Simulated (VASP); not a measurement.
VSe2:

```
V Se
1.0
     3.35500    0.00000    0.00000
    -1.67750    2.90552    0.00000
     0.00000    0.00000    6.13400
V Se
1 2
Direct
  0.00000 0.00000 0.00000
  0.33333 0.66667 0.25000
  0.66667 0.33333 0.75000
```

| Item | Value |
| --- | --- |
| Program | VASP 6.6.1 |
| Task | relaxation of cell and atoms |
| Functional | PBEsol |
| Potentials or basis | VASP PAW PBE potentials, release 64 (V_sv, Se) |
| Cutoff | 520 eV |
| k mesh | 12 × 12 × 6 |
| Occupations | gaussian, width 0.02 eV |
| Spin | collinear spin, ferromagnetic start |
| Starting moments | [1.0, 0.0, 0.0] μB |

At the start: pressure -1.6 GPa; volume 19.93 Å³/atom.

Task: How do energy, volume and symmetry change on relaxing?

Result: Over 25 steps the energy falls by 9.6 meV/atom and the volume is 19.11 Å³/atom (-4.1 %); space group P-3m1 (No. 164, to 0.05 Å); moment 0.38 μB per cell.

Step by step:
```csv
step,energy change (eV),largest force (eV/Å),pressure (GPa),volume (Å³)
1,0.0000,0.1588,-1.57,59.79
2,-0.0225,0.2343,0.34,58.12
3,-0.0238,0.2622,1.18,57.50
4,-0.0235,0.2086,-0.71,57.81
5,-0.0281,0.0270,0.22,57.65
6,-0.0283,0.0120,-0.09,57.85
7,-0.0283,0.0122,-0.08,57.83
8,-0.0283,0.0130,-0.06,57.82
9,-0.0284,0.0203,-0.02,57.79
10,-0.0284,0.0316,0.04,57.73
11,-0.0284,0.0542,0.15,57.60
12,-0.0285,0.0419,0.09,57.67
13,-0.0285,0.0406,0.08,57.66
14,-0.0285,0.0360,0.06,57.65
15,-0.0286,0.0266,0.00,57.61
16,-0.0286,0.0083,-0.11,57.54
17,-0.0287,0.0077,-0.08,57.48
18,-0.0287,0.0045,0.03,57.31
19,-0.0287,0.0051,0.01,57.33
20,-0.0287,0.0047,0.01,57.32
21,-0.0287,0.0044,0.02,57.32
22,-0.0287,0.0010,0.00,57.33
23,-0.0287,0.0021,-0.01,57.33
24,-0.0287,0.0016,-0.01,57.33
25,-0.0287,0.0019,-0.01,57.32
```

Final structure:
```
V Se
1.0
     3.28142    0.00000    0.00000
    -1.64071    2.84179    0.00000
     0.00000    0.00000    6.14721
V Se
1 2
Direct
  0.00000 0.00000 0.00000
  0.33333 0.66667 0.25550
  0.66667 0.33333 0.74450
```

Caveat: the PAW data sets were made with another functional, which shifts forces and pressure a little; this functional lacks dispersion, which binds the layers, so the pressure and a relaxed spacing across them are unreliable.

Timing: the PBEsol cell relaxation behind this (3 atoms in its input) needed 18 min of wall time on one MPI rank of Intel Xeon 6975P-C (Granite Rapids). Launch command: `mpirun -np 1 vasp_std > vasp.out`. The host was shared with other jobs.
